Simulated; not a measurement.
Runs of the program on TlCu2S2 (Thalcusite). The structure is tetragonal, space group I4/mmm (No. 139). Conventional cell: a = 3.777 Å, b = 3.777 Å, c = 13.379 Å, α = 90.00°, β = 90.00°, γ = 90.00°. Around Tl (site symmetry 4/mmm) lie 8 S at 3.26 Å. Cu (site symmetry -4m2) has 4 S at 2.39 Å and 4 Cu at 2.67 Å as nearest neighbours. Around S (site symmetry 4mm) lie 4 Cu at 2.39 Å.

| task | level | cell | points for each segment of the path | gap on the mesh (eV) | pressure (GPa) | largest force (eV/Å) |
| --- | --- | --- | --- | --- | --- | --- |
| band structure | LDA | as given | 14 | none | (a) | 1.15 |
| band structure | PBEsol | as given | 14 | none | -4.8 | (c) |
| relaxation of cell and atoms | PBEsol+D4 | relaxed | - | none | 0.0 | - |
| band structure | RPBE | as given | 14 | none | (b) | 0.63 |
| band structure | revPBE | as given | 14 | none | 1.6 | 0.66 |

Alike in all rows: potentials or basis built-in PAW; no spin polarisation; k mesh 7 × 7 × 7; cutoff (eV) 420; smearing fermi-dirac 0.05 eV.

Task: Estimate the missing entries.

Result: (a) -7.5; (b) 2.4; (c) 0.96.

Caveats: the run has no spin polarisation; the PAW data sets come from PBE, with cores solved anew for the run's functional, which leaves a small shift of forces and pressure; spin-orbit coupling is left out, which moves the levels of the heavy elements (some runs); forces of over 1 eV/Å show positions far from the minimum, so gaps and moduli don't describe the material at rest (some runs); the plane-wave basis is chosen anew once the cell has moved, so the energies of steps on either side of that aren't comparable (some runs); pairwise dispersion overbinds metals, which lowers pressure and volume (some runs).

A k mesh can miss the band edges, and the runs leave out spin-orbit coupling on Tl.

A gap of «none» marks a metal or a gap under the smearing width.

Runs at the PBE level aren't shown here.

Wall times with 5 atoms in the input: revPBE band structure, 13 s; LDA band structure, 13 s; PBEsol band structure, 13 s; RPBE band structure, 21 s; PBEsol+D4 cell relaxation, 28 s. They ran on 2 threads of Arm Neoverse V2. Launch command: `dft run input.yaml --threads 2 --pin off --max-ram 5632MiB --backend cpu --events-out ev --progress --plain --runs-dir out`. This isn't a like-for-like benchmark. The hosts were shared with other jobs. The program was a development build.
